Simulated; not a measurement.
# LaRu3Si2 (P6_3/mcm, relaxed from a LaSi2Ru3-type start): equation of state

One table from this session's results is given with a row withheld; the runs are named, their logs left out.

Program: an electronic-structure code. Level of theory: DFT PBE, scalar-relativistic, plane waves, PAW. These are calculated values, not measurements.

1 further run of the same task is left out (for a known fault of the program).

## Starting point

The structure is hexagonal, space group P6_3/mcm (No. 193). The conventional cell has a = 5.653 Å, b = 5.653 Å, c = 7.272 Å, α = 90.00°, β = 90.00°, γ = 120.00°. La (site symmetry -3m) has 6 Si at 3.26 Å and 12 Ru at 3.26 to 3.46 Å and 2 La at 3.64 Å as nearest neighbours. Si (site symmetry 32) is surrounded by 6 Ru at 2.45 Å and 3 La at 3.26 Å. Ru (site symmetry m2m) is surrounded by 4 Si at 2.45 Å.

Coordinates:

```cif
data_structure
_symmetry_space_group_name_H-M 'P 1'
_symmetry_Int_Tables_number 1
_cell_length_a 5.6528
_cell_length_b 5.6528
_cell_length_c 7.2725
_cell_angle_alpha 90.000
_cell_angle_beta 90.000
_cell_angle_gamma 120.000
_cell_volume 201.25
loop_
_atom_site_label
_atom_site_type_symbol
_atom_site_fract_x
_atom_site_fract_y
_atom_site_fract_z
_atom_site_occupancy
La1 La 0.00000 0.00000 0.00000 1
La2 La 0.00000 0.00000 0.50000 1
Si1 Si 0.33333 0.66667 0.00000 1
Si2 Si 0.66667 0.33333 0.50000 1
Si3 Si 0.66667 0.33333 0.00000 1
Si4 Si 0.33333 0.66667 0.50000 1
Ru1 Ru 0.47962 0.00000 0.25000 1
Ru2 Ru 0.47962 0.47962 0.75000 1
Ru3 Ru 0.00000 0.47962 0.25000 1
Ru4 Ru 0.52038 0.00000 0.75000 1
Ru5 Ru 0.52038 0.52038 0.25000 1
Ru6 Ru 0.00000 0.52038 0.75000 1
```

An earlier run at PBE left this cell at 16.771 Å³/atom and 0.00 GPa (6×6×4 mesh).

Volume factors to run: 0.980, 1.020, 0.960, 1.040, 1.070, 1.100, 0.945.

Set-up of the first run:

Contents of input.yaml:

```yaml
crystal:
  lattice:
    - [5.6148917363, 0.0, 0.0]
    - [-2.8074458682, 4.8626388831, 0.0]
    - [0.0, 0.0, 7.2236879143]
  atoms:
    - { symbol: La, position: [0.0, 0.0, 0.0] }
    - { symbol: La, position: [0.0, 0.0, 0.5] }
    - { symbol: Si, position: [0.3333333333, 0.6666666667, 0.0] }
    - { symbol: Si, position: [0.6666666667, 0.3333333333, 0.5] }
    - { symbol: Si, position: [0.6666666667, 0.3333333333, 0.0] }
    - { symbol: Si, position: [0.3333333333, 0.6666666667, 0.5] }
    - { symbol: Ru, position: [0.4796221098, 1.0, 0.25] }
    - { symbol: Ru, position: [0.4796221098, 0.4796221098, 0.75] }
    - { symbol: Ru, position: [0.0, 0.4796221098, 0.25] }
    - { symbol: Ru, position: [0.5203778902, 0.0, 0.75] }
    - { symbol: Ru, position: [0.5203778902, 0.5203778902, 0.25] }
    - { symbol: Ru, position: [1.0, 0.5203778902, 0.75] }
basis:
  ecutwfc: 420
  ecutrho_ratio: 4
kpoints:
  mp_grid: { grid: [6, 6, 4] }
hamiltonian:
  xc: pbe
scf:
  occupations: { method: gaussian, width: 0.05 }
output:
  forces: true
  stress: true
  eigenvalues: true
relax:
  f_tol: 0.01
  max_steps: 40
  cell: { stress_tol: 0.1, fix: [volume] }
```

Started as:

```console
$ dft run input.yaml --threads 4 --pin off --max-ram 8192MiB --backend cpu --events-out ev --progress --plain --runs-dir out
```

Steps of the session up to this table: Scaling the volume by 0.980; Scaling the volume by 1.020; At 0.960 of the relaxed volume; Scaling the volume by 1.040; Volume × 1.070; At 1.100 of the relaxed volume; At 0.945 of the relaxed volume.

One table of the session follows, with a row left open; its other results are not shown here.

```
volume (Å³/atom)  energy (meV/atom)  pressure (GPa)
          15.849              28.58           10.57
          16.100              14.59            7.37
          16.436                  ?               ?
          16.771               0.00            0.00
          17.107               3.33           -3.06
          17.442              12.76           -5.86
          17.945              37.29           -9.54
          18.448              71.24          -12.50
```

Q: Estimate the row for volume (Å³/atom) = 16.436 from the others.

Worked estimate for «energy (meV/atom)». A straight line through the neighbours (16.100, 14.59) and (16.771, 0.00) gives 14.59 + (0.00 − 14.59) × (16.436 − 16.100) / (16.771 − 16.100) = 7.28; a parabola fitted to 4 rows on both sides gives 3.54.

**Answer.** energy (meV/atom): 3.41; pressure (GPa): 3.45. In «energy (meV/atom)» the line misses by +3.87 and the parabola by +0.13.

volume (Å³/atom), energy (meV/atom) and a bar:
```
    15.85       28.6 ############
    16.10       14.6 ######
    16.44        3.4 #
    16.77        0.0 
    17.11        3.3 #
    17.44       12.8 #####
    17.95       37.3 ################
    18.45       71.2 ##############################
```

Limits of these values: Warnings in the runs' records: structure snapped to symmetry.

Wall time of the runs with 12 atoms in the input, where recorded: PBE fixed-volume relaxation (7 runs), 29 s to 1.7 min each; PBE single point, 56 s. They ran on 4 threads of AMD EPYC 7R43 (Zen 3). Each time covers all that its run computed. The hosts were shared with other jobs. The program was a development build.
